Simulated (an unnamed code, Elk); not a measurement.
## Core levels of Au

```
Au
1.0
     0.00000    2.04550    2.04550
     2.04550    0.00000    2.04550
     2.04550    2.04550    0.00000
Au
1
Cartesian
  0.0000 0.0000 0.0000
```

The cell comes from COD entry 9013036, which wasn't checked; take it as a given geometry. It was measured hot, at 574 K.

All numbers below come from DFT, PBE, all-electron APW+lo, Dirac cores, scalar-relativistic bands (Elk 11.2.3 with local patches).

The runs use a Γ-centred 12×12×12 k mesh, Fermi–Dirac smearing of 0.0816 eV, R·Kmax = 8 on the mean sphere radius, lmax = 10, no spin polarisation; the unnamed code's LAPW agrees with Elk's plain run of this crystal in finding no gap (where the two part, Elk's levels and gaps are left out).

Levels are Kohn–Sham eigenvalues in eV below the Fermi level. Cores are solved by the Dirac equation on point nuclei, without Breit or QED terms; the bands are scalar-relativistic. These are initial-state values: measured binding energies are usually larger (except deep s levels of the heaviest atoms), while splittings and shifts carry over better.

Problem. List the core levels of Au.

Solution. 1s 80655.5, 2s 14217.6, 2p1/2 13631.5, 2p3/2 11795.6, 3s 3353.7, 3p1/2 3090.7, 3p3/2 2685.5, 3d3/2 2249.9, 3d5/2 2162.8, 4s 726.00, 4p1/2 613.90, 4p3/2 516.73, 4d3/2 333.58, 4d5/2 315.48, 5s 105.44.

Problem. What are the spin–orbit splittings of the core shells of Au?

Solution. 2p 1835.9 eV, 3p 405.2 eV, 3d 87.1 eV, 4p 97.2 eV, 4d 18.1 eV.

Shifts from these values (positive: deeper below the Fermi level) under changes of the run:

```json
{"change": "volume scaled by 0.97", "Au 1s (eV)": "+0.10", "Au 5s (eV)": "+0.12"}
{"change": "volume scaled by 0.9405", "Au 1s (eV)": "+0.22", "Au 5s (eV)": "?"}
{"change": "functional LDA", "Au 1s (eV)": "?", "Au 5s (eV)": "+0.11"}
{"change": "functional AM05", "Au 1s (eV)": "-60.73", "Au 5s (eV)": "+0.06"}
{"change": "volume scaled by 1.03", "Au 1s (eV)": "-0.09", "Au 5s (eV)": "-0.11"}
{"change": "volume scaled by 1.06", "Au 1s (eV)": "-0.18", "Au 5s (eV)": "-0.21"}
```

Problem. Give the missing entry: row "volume scaled by 0.9405", column "Au 5s (eV)".

Solution. +0.26.

Problem. What belongs in the row "functional LDA", column "Au 1s (eV)"?

Solution. -64.92.

Wall times: unnamed code, 18 s, on one thread of Arm Neoverse V1 or Arm Neoverse V2 (where recorded). Each time covers all that its run computed. Some hosts were shared, so the times are rough. The unnamed code was a development build.
